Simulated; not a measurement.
## HfI4: field gradients at two levels of theory

Cell: a computed structure from the Materials Project (it need not be an observed phase), taken as it stands.

Space group C2/c (No. 15); a = 12.1837, b = 12.1484, c = 13.0725 Å, β = 116.06°.

```csv
site,Wyckoff,site symmetry,x,y,z
Hf,8f,1,0.5761,0.3632,0.6242
I5,8f,1,0.5599,0.3881,0.1174
I6,8f,1,0.8333,0.1177,0.1337
I8,8f,1,0.3025,0.1215,0.1374
I11,8f,1,0.4473,0.8575,0.3894
```

One atom of each set is listed; the run and its k-mesh use a cell of 20 atoms with edges of 8.60, 8.60, 13.07 Å.

First run. The numbers come from a DFT calculation (PBE, plane waves and PAW, scalar-relativistic, 420 eV cutoff, Γ-centred 4×4×3 k-points, Fermi–Dirac smearing 0.01 eV).

| site | V_zz (10²¹ V/m²) | η |
| --- | --- | --- |
| Hf | -6.61 | 0.54 |
| I5 | -26.5 | 0.50 |
| I6 | -26.2 | 0.52 |
| I8 | 17.84 | 0.55 |
| I11 | 17.46 | 0.49 |

Second run. The same atoms and settings, except that the functional is r2SCAN and the cutoff is 500 eV.

**Question.** What does the second run give?

**Answer.** 

```csv
site,V_zz,η,change of V_zz
Hf,-6.51,0.54,+0.10
I5,-26.5,0.52,-0.06
I6,-26.3,0.53,-0.13
I8,19.18,0.48,+1.34
I11,18.83,0.42,+1.37
```

The largest change of V_zz is on I11, from 17.46 to 18.83. In per cent, |V_zz| changes by -1 on Hf, 0 to +8 on I (all sites that start above 0.5).

Without spin–orbit coupling the gradients at and beside Hf and I can be off by some per cent, at some sites by more.
For the second run: With these PAW files V_zz is typically within 2 to 3 % of all-electron values, but misses above 10 % occur on I.

Timing: of two timed runs behind this (inputs of 20 atoms), the shorter needed 3.6 min of wall time and the longer 6.4 min, on 4 threads of Arm Neoverse N1. Launch command: `dft run input.yaml --threads 4 --pin off --max-ram 8192MiB --backend cpu --events-out ev --progress --plain --runs-dir out`. The hosts were shared, so the times are rough. The program was a development build.
